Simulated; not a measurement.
# 17O NMR of the central transition in Li2CO3

Cell: a COD entry, atoms as given.

Space group C2/c (No. 15); a = 8.3593, b = 4.9725, c = 6.1975 Å, β = 114.83°.

```
site  Wyckoff  site symmetry       x       y       z
  Li       8f              1  0.6965  0.9484  0.8344
   C       4e              2  0.5000  0.5657  0.2500
  O7       4e              2  0.5000  0.8213  0.2500
  O9       8f              1  0.1459  0.9365  0.3127
```

One atom of each set is listed; the run and its k-mesh use a cell of 12 atoms with edges of 4.86, 4.86, 6.20 Å.

The numbers come from a DFT calculation (PBE, plane waves and PAW, scalar-relativistic, 420 eV cutoff, Γ-centred 5×5×4 k-points, Fermi–Dirac smearing 0.02 eV).

17O has I = 5/2 and Q = -25.58 mb (Pyykkö 2018); at 9.4 T its Larmor frequency is ν₀ = 54.3 MHz. Only the quadrupole interaction is simulated: positions count from each site's isotropic chemical shift, and shift anisotropy, dipolar and J coupling are left out.

(1) Simulate the second-order pattern (static powder, Gaussian broadening 2 kHz) of site O9 (1 C at 1.29 Å, 3 Li at 1.95–2.03 Å; also 2 Li at 3.08–3.24 Å).

Results:

(1) The calculation gives C_Q = -7.47 MHz and η = 0.93, so ν_Q = 1.12 MHz and the centre of gravity lies at -146 ppm (-7.94 kHz).

(offset (kHz), height): (-43.54, 0), (-41.81, 0), (-40.09, 8), (-38.36, 22), (-36.64, 26), (-34.91, 26), (-33.19, 27), (-31.47, 28), (-29.74, 29), (-28.02, 29), (-26.29, 30), (-24.57, 32), (-22.84, 33), (-21.12, 34), (-19.39, 36), (-17.67, 37), (-15.94, 39), (-14.22, 41), (-12.49, 44), (-10.77, 47), (-9.05, 51), (-7.32, 55), (-5.60, 62), (-3.87, 72), (-2.15, 91), (-0.42, 98), (1.30, 100), (3.03, 84), (4.75, 58), (6.48, 36), (8.20, 30), (9.92, 28), (11.65, 26), (13.37, 25), (15.10, 24), (16.82, 23), (18.55, 20), (20.27, 7), (22.00, 0), (23.72, 0)

At this cell the principal stresses reach 6 GPa in size with PBE, which can matter for small gradients. The largest force is 1.0 eV/Å, so the atoms aren't at the calculated equilibrium and relaxing them would move these values.

Timing: the run behind this (12 atoms in its input) took 11 s on one thread of Intel Xeon Platinum 8375C (Ice Lake). Command: `dft run input.yaml --threads 1 --pin off --max-ram 2560MiB --backend cpu --events-out ev --progress --plain --runs-dir out`. The host was shared with other jobs. The program was a development build.
